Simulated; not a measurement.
Runs of the program on NbC (Niobocarbide). The structure is cubic, space group Fm-3m (No. 225). The conventional cell has a = 4.469 Å, b = 4.469 Å, c = 4.469 Å, α = 90.00°, β = 90.00°, γ = 90.00°. Nb (site symmetry m-3m) has 6 C at 2.23 Å as nearest neighbours. Around C (site symmetry m-3m) lie 6 Nb at 2.23 Å.

| task | level | spin | cell | k mesh | points for each segment of the path | gap on the mesh (eV) | pressure (GPa) | relaxed volume (Å³/atom) |
| --- | --- | --- | --- | --- | --- | --- | --- | --- |
| relaxation of cell and atoms | PBEsol | off | relaxed | 10 × 10 × 10 | - | none | 0.0 | 11.01 |
| band structure | PBEsol | off | as given | 10 × 10 × 10 | 14 | none | -4.1 | - |
| band structure | RPBE | off | as given | 10 × 10 × 10 | 14 | none | 7.0 | - |
| band structure | LDA | off | as given | 10 × 10 × 10 | 14 | none | -9.0 | - |
| band structure | PBEsol | SOC, no magnetisation | as given | 7 × 7 × 7 | 14 | none | (a) | - |
| band structure | revPBE | off | as given | 10 × 10 × 10 | 14 | none | 5.9 | - |
| relaxation of cell and atoms | LDA | off | relaxed | 10 × 10 × 10 | - | none | 0.0 | 10.84 |
| band structure | LDA | SOC, no magnetisation | as given | 7 × 7 × 7 | 14 | none | (b) | - |

Alike in all rows: potentials or basis built-in PAW; cutoff (eV) 420; smearing fermi-dirac 0.05 eV.

Task: Estimate the missing entries.

Result: (a) -4.0; (b) -8.9.

Caveats: the PAW data sets come from PBE, with cores solved anew for the run's functional, which leaves a small shift of forces and pressure; the plane-wave basis is chosen anew once the cell has moved, so the energies of steps on either side of that aren't comparable (some runs).

A k mesh can miss the band edges, and rows without SOC leave out spin-orbit coupling on Nb.

A gap of «none» marks a metal or a gap under the smearing width.

Runs at the PBE level aren't shown here.

Cost: 8 timed runs behind this (inputs of 2 atoms) took 1 to 5.9 s of wall time each (median 2 s), on 2 threads of Arm Neoverse V2. Of these: RPBE band structure, 1 s; revPBE band structure, 1 s; LDA band structure, 1.2 s; PBEsol cell relaxation, 2.8 s; LDA band structure with spin-orbit coupling, 4 s; PBEsol band structure with spin-orbit coupling, 5.9 s. Launch command: `dft run input.yaml --threads 2 --pin off --max-ram 5632MiB --backend cpu --events-out ev --progress --plain --runs-dir out`. This isn't a like-for-like benchmark. The hosts were shared, and the program was a development build.
